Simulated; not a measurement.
The system is PdPt.

```xyz
2
Lattice="1.3834 0.7987 4.5604 -1.3834 0.7987 4.5604 0.0000 -1.5974 4.5604" Properties=species:S:1:pos:R:3 pbc="T T T"
Pt    0.0000    0.0000    6.8406
Pd    0.0000    0.0000    0.0000
```

The cell comes from a database or a generator and needn't be the stable form of this composition.

| Quantity | Value |
| --- | --- |
| Program | unnamed code |
| Task | relaxation of cell and atoms |
| Functional | PBE0 |
| Potentials or basis | built-in PAW |
| Cutoff | 420 eV (not typed: the program's choice for these potentials) |
| k mesh | 6 × 6 × 6 |
| Occupations | fermi-dirac, width 0.05 eV |
| Spin | no spin polarisation |

At the start: volume 15.12 Å³/atom.

Q: Where does the relaxation end?

A: It ends after 5 steps and the volume is 14.87 Å³/atom (-1.6 %); space group R-3m (No. 166, to 0.05 Å).

Step by step:
```
step  energy change (eV)  largest force (eV/Å)  volume (Å³)
   1              0.0000                0.0000        30.23
   2             -0.0077                0.0000        29.79
   3             -0.0079                0.0000        29.74
   4             -0.0079                0.0000        29.75
   5             -0.0072                0.0000        29.75
```

Final structure:
```cif
data_structure
_symmetry_space_group_name_H-M 'P 1'
_symmetry_Int_Tables_number 1
_cell_length_a 4.7764
_cell_length_b 4.7764
_cell_length_c 4.7764
_cell_angle_alpha 33.613
_cell_angle_beta 33.613
_cell_angle_gamma 33.613
_cell_volume 29.75
loop_
_atom_site_label
_atom_site_type_symbol
_atom_site_fract_x
_atom_site_fract_y
_atom_site_fract_z
_atom_site_occupancy
Pt1 Pt 0.50000 0.50000 0.50000 1
Pd1 Pd 0.00000 0.00000 0.00000 1
```

Caveat: the k mesh is coarse (spacing up to 0.44 Å⁻¹), so the values aren't converged, least of all with exact exchange; the plane-wave basis is chosen anew once the cell has moved, so the energies of steps on either side of that aren't comparable; the PAW data sets come from PBE, with cores solved anew for the run's functional, which leaves a small shift of forces and pressure.

The PBE0 cell relaxation behind this (2 atoms in its input) needed 1.7 min of wall time on one NVIDIA H100 GPU, with 2 threads of AMD EPYC 7R13 (Zen 3). The host was shared with other jobs. The program was a development build.
